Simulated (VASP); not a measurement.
A run of VASP 6.6.1:

INCAR

```
SYSTEM = LaSe
  PREC = Accurate
  ENCUT = 520
  EDIFF = 1E-7
  ISMEAR = 0
  SIGMA = 0.1
  LREAL = .FALSE.
  LASPH = .TRUE.
  NELM = 100
  ALGO = Normal
  ISIF = 2
  LWAVE = .FALSE.
  LCHARG = .TRUE.
  GGA = PS
  LELF = .TRUE.
  LVHAR = .TRUE.
  NBANDS = 16
```

Contents of KPOINTS:

```
regular mesh
0
G
  12 12 12
  0 0 0
```

File POSCAR:

```
LaSe
1.0
    0.0000000000      3.0092891035      3.0092891035
    3.0092891035      0.0000000000      3.0092891035
    3.0092891035      3.0092891035      0.0000000000
La Se
1 1
Direct
    0.0000000000      0.0000000000      0.0000000000
    0.5000000000      0.5000000000      0.5000000000
```

Potentials or basis: VASP PAW PBE potentials, release 64 (La, Se).

Launch:

```sh
$ cat potpaw_PBE.64/La/POTCAR potpaw_PBE.64/Se/POTCAR > POTCAR
$ mpirun -np 1 vasp_std > vasp.out
```

Hardware: 1 thread of Intel(R) Xeon(R) Platinum 8488C (Sapphire Rapids), on a shared host.

How long does it take, and how much memory?

It took 46 s on 1 thread of Intel(R) Xeon(R) Platinum 8488C (Sapphire Rapids), on a shared host, peak memory 0.23 GiB. Counts: scf iterations 15, k points 72.
